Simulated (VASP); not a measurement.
Here is a VASP 6.6.1 calculation.

The input INCAR:

```
SYSTEM = Mo2C
ALGO = Normal
EDIFF = 1E-7
ENCUT = 450
GGA = PE
ISIF = 2
ISMEAR = 0
LASPH = .TRUE.
LCHARG = .FALSE.
LREAL = .FALSE.
LWAVE = .FALSE.
NELM = 80
PREC = Accurate
SIGMA = 0.02
```

The input KPOINTS:

```
k-points
0
G
  5 5 3
  0 0 0
```

The input POSCAR:

```
Mo2C
1.0
    3.0560497016      0.0000000000      0.0000000000
   -1.5280248508      2.6466166768      0.0000000000
    0.0000000000      0.0000000000      4.6389568500
Mo C
2 1
Direct
    0.6666666667      0.3333333333      0.7502315700
    0.3333333333      0.6666666667      0.2497684300
    0.0000000000      0.0000000000      0.5000000000
```

Potentials or basis: VASP PAW PBE potentials, release 64 (Mo_sv_GW, C_GW).

Command:

```console
$ cat potpaw_PBE.64/Mo_sv_GW/POTCAR potpaw_PBE.64/C_GW/POTCAR > POTCAR
$ mpirun -np 1 vasp_std > vasp.out
```

Q: Predict the band gap on the k mesh.

A: None (metal or under the smearing width).

Forces on the atoms (eV/Å):
```
Mo   0.000  0.000 -0.003
Mo   0.000  0.000  0.003
C    0.000  0.000  0.000
```

Caveat: the k mesh is coarse (spacing up to 0.47 Å⁻¹), so the values aren't converged.

The PBE single point behind this (3 atoms in its input) took 10 s (wall time) on one MPI rank of AMD EPYC 9R45 (Zen 5). The host was shared with other jobs.
